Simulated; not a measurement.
A plane-wave DFT run (scalar-relativistic PAW potentials unless the input names others): input and command.

```yaml
crystal:
  lattice:
    - [4.2361165246, 0.0, 0.0]
    - [0.0, 4.2361165246, 0.0]
    - [0.0, 0.0, 2.6904781099]
  atoms:
    - { symbol: Si, position: [0.5, 0.5, 0.5] }
    - { symbol: Si, position: [0.0, 0.0, 0.0] }
    - { symbol: O, position: [0.6707643336, 0.6707643336, 0.0] }
    - { symbol: O, position: [0.1930152168, 0.8069847832, 0.5] }
    - { symbol: O, position: [0.3069847832, 0.3069847832, 0.0] }
    - { symbol: O, position: [0.8069847832, 0.1930152168, 0.5] }
basis:
  ecutwfc: 420
kpoints:
  mp_grid: { grid: [6, 6, 8] }
hamiltonian:
  xc: pbe
scf:
  occupations: { method: gaussian, width: 0.05 }
  mixing: { algorithm: anderson, beta: 0.005, ndim: 1 }
  max_iter: 75
output:
  forces: true
  eigenvalues: true
  stress: true
```

```bash
dft run input.yaml --threads 1 --pin off --max-ram 2560MiB --backend cpu --events-out ev --progress --plain --runs-dir out
```

Abridged log:
```
Basis set: ecut = 420 eV, 961 PW (Γ), exchange–correlation on 60×60×36 points (8 copies of the dense FFT grid, shifted against one another)
Bands: 22, of which v1, the nominal top of the filled ones, is band 16 counted from 1 (15 counted from 0)
Symmetry: 4 space group operations
k-points: 65 of 288 (time reversal used)
SCF iter   1: F=—  HF=-3546.750362 eV  |F-HF|=—  |Δ(HF+E_count)|=         —  Δρ=3.20e-3  dr2=1.77e-3  ethr=1.77e-3  ⟨swp⟩=6.0  Hψ=7898  notcnv=0  defer=7
SCF iter   2: F=—  HF=-3546.750827 eV  |F-HF|=—  |Δ(HF+E_count)|=   4.65e-4  Δρ=3.13e-3  dr2=1.66e-3  ethr=5.54e-6  ⟨swp⟩=2.0  Hψ=2826  notcnv=0  defer=8
SCF iter   3: F=—  HF=-3546.750831 eV  |F-HF|=—  |Δ(HF+E_count)|=   3.69e-6  Δρ=3.12e-3  dr2=1.64e-3  ethr=5.18e-6  ⟨swp⟩=1.0  Hψ=1317  notcnv=0
automatic band count: iteration 3 solves 21 bands in place of 22: the levels show a gap, and the empty bands left out lie too high to hold charge; the band table lists the bands solved (type scf.n_extra_bands for more)
SCF iter   4: F=—  HF=-3546.750833 eV  |F-HF|=—  |Δ(HF+E_count)|=   2.71e-6  Δρ=3.10e-3  dr2=1.62e-3  ethr=5.12e-6  ⟨swp⟩=1.0  Hψ=1317  notcnv=0
SCF iter   5: F=—  HF=-3546.750836 eV  |F-HF|=—  |Δ(HF+E_count)|=   2.22e-6  Δρ=3.08e-3  dr2=1.60e-3  ethr=5.06e-6  ⟨swp⟩=1.0  Hψ=1317  notcnv=0
SCF iter   6: F=—  HF=-3546.750837 eV  |F-HF|=—  |Δ(HF+E_count)|=   1.77e-6  Δρ=3.07e-3  dr2=1.58e-3  ethr=5.00e-6  ⟨swp⟩=1.0  Hψ=1317  notcnv=0
SCF iter   7: F=—  HF=-3546.750839 eV  |F-HF|=—  |Δ(HF+E_count)|=   1.95e-6  Δρ=3.05e-3  dr2=1.56e-3  ethr=4.95e-6  ⟨swp⟩=1.0  Hψ=1317  notcnv=0
SCF iter   8: F=—  HF=-3546.750842 eV  |F-HF|=—  |Δ(HF+E_count)|=   2.32e-6  Δρ=3.03e-3  dr2=1.55e-3  ethr=4.89e-6  ⟨swp⟩=1.0  Hψ=1317  notcnv=0
   ...
SCF iter  29: F=—  HF=-3546.750905 eV  |F-HF|=—  |Δ(HF+E_count)|=   1.86e-5  Δρ=2.71e-3  dr2=1.22e-3  ethr=3.85e-6  ⟨swp⟩=1.0  Hψ=1317  notcnv=0
SCF iter  30: F=—  HF=-3546.750906 eV  |F-HF|=—  |Δ(HF+E_count)|=   1.49e-6  Δρ=2.70e-3  dr2=1.21e-3  ethr=3.81e-6  ⟨swp⟩=1.0  Hψ=1317  notcnv=0
SCF iter  31: F=—  HF=-3546.750901 eV  |F-HF|=—  |Δ(HF+E_count)|=   4.92e-6  Δρ=2.68e-3  dr2=1.19e-3  ethr=3.13e-6  ⟨swp⟩=5.9  Hψ=7572  notcnv=0
Mixer restart at iter 31: flushing history
automatic band count: iteration 31 solves 22 bands in place of 21: the mixing has stalled, and the SCF is to minimise its free energy, so it keeps every band
iteration 31: the SCF's residuals had fallen too slowly under its mixing. It goes on by minimising its free energy, and can end on another state than longer mixing would; under `scf.algorithm: density_mixing` no SCF does so, but by `scf.convergence.dm_fallback`
SCF iter  32: F=—  HF=-3546.751406 eV  |F-HF|=—  |Δ(HF+E_count)|=   5.04e-4  Δρ=7.77e-4  dr2=1.89e-4  ethr=3.13e-6  ⟨swp⟩=4.6  Hψ=10616  notcnv=0
SCF iter  33: F=—  HF=-3546.751340 eV  |F-HF|=—  |Δ(HF+E_count)|=   6.58e-5  Δρ=1.58e-4  dr2=8.27e-6  ethr=5.92e-7  ⟨swp⟩=4.0  Hψ=5857  notcnv=0
SCF iter  34: F=—  HF=-3546.751337 eV  |F-HF|=—  |Δ(HF+E_count)|=   2.33e-6  Δρ=3.23e-5  dr2=3.79e-7  ethr=2.59e-8  ⟨swp⟩=2.9  Hψ=4841  notcnv=0
SCF iter  35: F=-3546.751337 eV  HF=-3546.751337 eV  |F-HF|=1.17e-8  |Δ(HF+E_count)|=   1.19e-7  Δρ=6.16e-6  dr2=1.37e-8  ethr=3.13e-10  ⟨swp⟩=3.1  Hψ=5490  notcnv=0
SCF iter  36: F=-3546.751337 eV  HF=-3546.751337 eV  |F-HF|=1.17e-8  |Δ(HF+E_count)|=  4.09e-12  Δρ=6.16e-6  dr2=1.37e-8  ethr=4.29e-11  ⟨swp⟩=2.8  Hψ=5387  notcnv=0
SCF 1 converged in 36 iterations: F = -3546.751337 eV  dr2 = 1.37e-8
SCF converged after 36 iterations
Free energy (F): -3546.751337 eV
Harris-Foulkes:  -3546.751337 eV  (|F-HF|=1.17e-8)
Internal energy: -3546.751337 eV  (E = F + TS)
E sigma→0 (E₀):  -3546.751337 eV
Fermi energy:    12.504671 eV
--- Forces (eV/Å), atoms counted from 1 ---
  atom   1  Si    -1.37822906    -1.37822906     0.00000000
  atom   2  Si     0.29330009     0.29330009     0.00000000
  atom   3  O      2.87023071     2.87023071     0.00000000
  atom   4  O     -0.74609390    -0.00765636     0.00000000
  atom   5  O     -1.03159040    -1.03159040     0.00000000
  atom   6  O     -0.00765636    -0.74609390     0.00000000
--- Stress (GPa, compression-positive) ---
        6.596297       3.490903       0.000000
        3.490903       6.596297       0.000000
        0.000000       0.000000       2.740500
  P = ⅓ Tr σ = 5.3110 GPa (53.110 kbar)
```

One setting here is unusual or wrong in general: mixing far too weak (scf.mixing: not typed → {"algorithm": "anderson", "beta": 0.005, "ndim": 1}). For this cell it did little harm to the result: the run converged in 36 SCF iterations (reference: 6) with an energy at zero smearing within 0.01 meV/atom of the reference's, pressure 5.31 GPa, largest force 4.059 eV/Å, gap on the mesh 5.11 eV. A reference run from the same start on usual settings converged with pressure 5.31 GPa, largest force 4.059 eV/Å, gap on the mesh 5.11 eV.

The run took 68 s on 1 thread of AMD EPYC 7571, with other jobs on the host, peak memory 0.48 GiB.